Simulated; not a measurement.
## Si11O24: course of a relaxation

Theory: DFT PBE, scalar-relativistic, plane waves, PAW. Settings: 420 eV cutoff, 2×2×2 k-mesh, shifted by half a step, Gaussian smearing of 0.01 eV, collinear spin.

What was changed: Si vacancy (site a), charge -2, atoms relaxed at the host's cell.

In a supercell of 35 atoms the defect feels its periodic images.

Command:

```bash
dft run input.yaml --threads 4 --pin off --max-ram 10240MiB --backend cpu --events-out ev --progress --plain --runs-dir out
```

Input:

```yaml
crystal:
  lattice:
    - [2.5100214627, 4.3474847016, -5.5094746217]
    - [2.5100214627, 4.3474847016, 5.5094746217]
    - [7.5300643882, -4.3474847015, 0.0]
  atoms:
    - { symbol: Si, position: [0.0138972485, 0.0138972485, 0.5] }
    - { symbol: Si, position: [0.2608827041, 0.2608827041, 0.0] }
    - { symbol: Si, position: [0.5125590319, 0.5125590319, 0.5] }
    - { symbol: Si, position: [0.0251411628, 0.7096491893, 0.2630107285] }
    - { symbol: Si, position: [0.2876673968, 0.952850129, 0.7620865844] }
    - { symbol: Si, position: [0.5358434754, 0.2019795151, 0.2620626626] }
    - { symbol: Si, position: [0.7887359725, 0.448662663, 0.7635802261] }
    - { symbol: Si, position: [0.952850129, 0.2876673968, 0.2379134156] }
    - { symbol: Si, position: [0.2019795151, 0.5358434754, 0.7379373374] }
    - { symbol: Si, position: [0.448662663, 0.7887359725, 0.2364197739] }
    - { symbol: Si, position: [0.7096491893, 0.0251411628, 0.7369892715] }
    - { symbol: O, position: [0.7730427418, 0.5464930855, 0.9298931789], spin: 0.5 }
    - { symbol: O, position: [0.0287391633, 0.8123278364, 0.4315197406] }
    - { symbol: O, position: [0.2710147502, 0.0647611938, 0.920804558] }
    - { symbol: O, position: [0.5178020994, 0.3167191651, 0.4190018846] }
    - { symbol: O, position: [0.2898245536, 0.4195950725, 0.8723281693] }
    - { symbol: O, position: [0.5355690584, 0.672757283, 0.3734450121] }
    - { symbol: O, position: [0.8237560509, 0.8934710439, 0.8406032247], spin: 0.5 }
    - { symbol: O, position: [0.0472756614, 0.1710450981, 0.3697725895] }
    - { symbol: O, position: [0.9969296889, 0.4563860528, 0.7001916095] }
    - { symbol: O, position: [0.2366825495, 0.7156085574, 0.2071097972] }
    - { symbol: O, position: [0.4970237839, 0.9581704207, 0.7076761352] }
    - { symbol: O, position: [0.7452099042, 0.2101892682, 0.2094274906] }
    - { symbol: O, position: [0.0647611938, 0.2710147502, 0.079195442] }
    - { symbol: O, position: [0.3167191651, 0.5178020994, 0.5809981154] }
    - { symbol: O, position: [0.5464930855, 0.7730427418, 0.0701068211], spin: 0.5 }
    - { symbol: O, position: [0.8123278364, 0.0287391633, 0.5684802594] }
    - { symbol: O, position: [0.9581704207, 0.4970237839, 0.2923238648] }
    - { symbol: O, position: [0.2101892682, 0.7452099042, 0.7905725094] }
    - { symbol: O, position: [0.4563860528, 0.9969296889, 0.2998083905] }
    - { symbol: O, position: [0.7156085574, 0.2366825495, 0.7928902028] }
    - { symbol: O, position: [0.8934710439, 0.8237560509, 0.1593967753], spin: 0.5 }
    - { symbol: O, position: [0.1710450981, 0.0472756614, 0.6302274105] }
    - { symbol: O, position: [0.4195950725, 0.2898245536, 0.1276718307] }
    - { symbol: O, position: [0.672757283, 0.5355690584, 0.6265549879] }
  host:
    lattice:
      - [5.0200429255, 0.0, 0.0]
      - [-2.5100214628, 4.3474847015, 0.0]
      - [0.0, 0.0, 5.5094746217]
    atoms:
      - { symbol: Si, position: [0.5234748573, 0.5234748573, 0.0] }
      - { symbol: Si, position: [0.0, 0.4765251427, 0.6666666667] }
      - { symbol: Si, position: [0.4765251427, 0.0, 0.3333333333] }
      - { symbol: O, position: [0.2557642082, 0.4144596219, 0.7945742551] }
      - { symbol: O, position: [0.5855403781, 0.8413045863, 0.1279075884] }
      - { symbol: O, position: [0.1586954137, 0.7442357918, 0.4612409217] }
      - { symbol: O, position: [0.4144596219, 0.2557642082, 0.2054257449] }
      - { symbol: O, position: [0.7442357918, 0.1586954137, 0.5387590783] }
      - { symbol: O, position: [0.8413045863, 0.5855403781, 0.8720924116] }
total_charge: -2
basis:
  ecutwfc: 420
  xc_grid: 2
kpoints:
  mp_grid: { grid: [2, 2, 2], shift: [0.5, 0.5, 0.5] }
hamiltonian:
  xc: pbe
scf:
  occupations: { method: gaussian, width: 0.01 }
output:
  forces: true
  stress: false
  eigenvalues: true
  populations: true
  charged_corrections:
    defect_position: [0.76173743, 0.76173743, 0.0]
    epsilon: [[4.5605, 0.0, 0.0], [0.0, 4.5605, 0.0], [0.0, 0.0, 4.7897]]
  write_density: true
  write_potential: true
  elf: true
  volumetric_format: npy
magnetization:
  spin_polarized: true
relax:
  adjacent_minimum: "off"
  f_tol: 0.025
  max_steps: 45
```

F is the free energy.

Steps:

| step | F − F(1) (eV) | largest force component (eV/Å) |
| --- | --- | --- |
| 1 | 0.0000 | 1.788 |
| 2 | -0.1307 | 1.198 |
| 3 | -0.2581 | 0.203 |
| 4 | -0.2515 | 0.200 |
| 5 | -0.2793 | 0.058 |
| 6 | -0.2807 | 0.031 |
| 7 | -0.2815 | 0.017 |

Relaxed structure:

```
CELL_PARAMETERS angstrom
2.51002 4.34748 -5.50947
2.51002 4.34748 5.50947
7.53006 -4.34748 0.00000
ATOMIC_POSITIONS crystal
Si 0.00870 0.00870 0.50000
Si 0.26143 0.26143 0.00000
Si 0.51504 0.51504 0.50000
Si 0.02349 0.70859 0.27325
Si 0.28508 0.95494 0.75927
Si 0.53675 0.20126 0.26232
Si 0.78971 0.44886 0.76287
Si 0.95494 0.28508 0.24073
Si 0.20126 0.53675 0.73768
Si 0.44886 0.78971 0.23713
Si 0.70859 0.02349 0.72675
O 0.77498 0.54515 0.92570
O 0.03386 0.80288 0.44755
O 0.27238 0.06646 0.91925
O 0.51690 0.32012 0.41660
O 0.28834 0.42163 0.87373
O 0.53749 0.67719 0.37692
O 0.81978 0.90060 0.83382
O 0.05232 0.16177 0.36595
O 0.99883 0.45410 0.69712
O 0.23608 0.71343 0.21845
O 0.49178 0.96126 0.69851
O 0.74645 0.21066 0.21084
O 0.06646 0.27238 0.08075
O 0.32012 0.51690 0.58340
O 0.54515 0.77498 0.07430
O 0.80288 0.03386 0.55245
O 0.96126 0.49178 0.30149
O 0.21066 0.74645 0.78916
O 0.45410 0.99883 0.30288
O 0.71343 0.23608 0.78155
O 0.90060 0.81978 0.16618
O 0.16177 0.05232 0.63405
O 0.42163 0.28834 0.12627
O 0.67719 0.53749 0.62308
```

The run converged. It took 4.1 min on 4 threads of Intel(R) Xeon(R) Processor @ 2.50GHz (Skylake/Cascade Lake) (shared host), peak memory 1.5 GiB.